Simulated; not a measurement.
LaBi: equation of state with LDA

**Experimental background.**

From “Tuning the electronic and the crystalline structure of LaBi by pressure”, 2016, arxiv:1607.03560, for a powder of LaBi: bulk modulus 52 ± 1 GPa.

LaBi:

```
Bi La
1.0
     0.00000    3.28250    3.28250
     3.28250    0.00000    3.28250
     3.28250    3.28250    0.00000
Bi La
1 1
Direct
  0.50000 0.50000 0.50000
  0.00000 0.00000 0.00000
```

- Program: an electronic-structure code
- Task: equation of state
- Functional: LDA
- Potentials or basis: all-electron LAPW, scalar-relativistic
- Basis error allowed: 0.001 eV/atom
- k mesh: 7 × 7 × 7
- Occupations: fermi-dirac, width 0.05 eV
- Spin: no spin polarisation

```json
{"Equilibrium volume": "34.39 Å³/atom", "Bulk modulus": "57 GPa", "Pressure derivative of the bulk modulus": "4.4"}
```

Energy against volume, from the lowest point:
```csv
volume (Å³/atom),energy (meV/atom)
33.246,6.80
33.954,0.64
34.661,0.00
35.368,4.31
36.076,13.05
36.783,25.77
37.490,42.03
```

All runs of the series together: 26 s on 2 threads of Arm Neoverse V2, with other jobs on the host.

A measured bulk modulus of LaBi is 52 GPa (powder; “Tuning the electronic and the crystalline structure of LaBi by pressure”, 2016, arxiv:1607.03560); the calculated 57 GPa misses it by +9.2 %. The fit is for a static lattice scaled at fixed shape and fixed fractional positions.

 LDA usually gives volumes a few per cent too small.
